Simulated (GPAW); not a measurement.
Here is a GPAW 26.7.0 calculation.

The input run.py:

```python
from ase import Atoms
from ase.dft.bandgap import bandgap
from ase.io import write
from ase.units import GPa
from gpaw import GPAW, PW

atoms = Atoms(['As', 'As', 'Ti', 'Ti'],
              cell=[[3.6801875022, 0.0, 0.0],
                    [-1.8400937511, 3.1871358676, 0.0],
                    [0.0, 0.0, 6.02366704]],
              scaled_positions=[[0.3333333333, 0.6666666667, 0.25],
                                [0.6666666667, 0.3333333333, 0.75],
                                [0.0, 0.0, 0.0],
                                [0.0, 0.0, 0.5]],
              pbc=True)

calc = GPAW(mode=PW(600),
            xc='PBE',
            kpts={'size': (8, 8, 5), 'gamma': True},
            occupations={'name': 'fermi-dirac', 'width': 0.05},
            nbands=33,
            convergence={'density': 1e-05, 'energy': 1e-05},
            maxiter=150,
            txt='gpaw.txt')
atoms.calc = calc
energy = atoms.get_potential_energy()
forces = atoms.get_forces()
stress = atoms.get_stress()
calc.write('gs.gpw')
write('result.traj', atoms)
print(f'Energy: {energy:.6f} eV')
print('Forces (eV/A):')
print(forces.round(4))
print('Stress (GPa):', (stress / GPa).round(3))
print('Fermi level:', round(calc.get_fermi_level(), 4), 'eV')
print(f'Gap: {bandgap(calc)[0]:.4f} eV, direct: {bandgap(calc, direct=True)[0]:.4f} eV')
```

Potentials or basis: GPAW PAW data sets (gpaw-data 1.2.1), pw.

Run with:

```bash
$ OMP_NUM_THREADS=1 python run.py
```

(1) Predict the pressure.

(2) Predict the band gap on the k mesh.

## Answers

(1) 1.1 GPa.

(2) none (metal or under the smearing width).

Time and hardware: a run of the PBE single point behind this (4 atoms in its input) took 2.9 min of wall time on one thread of AMD EPYC (Zen 3). The host was shared, so the time is rough.
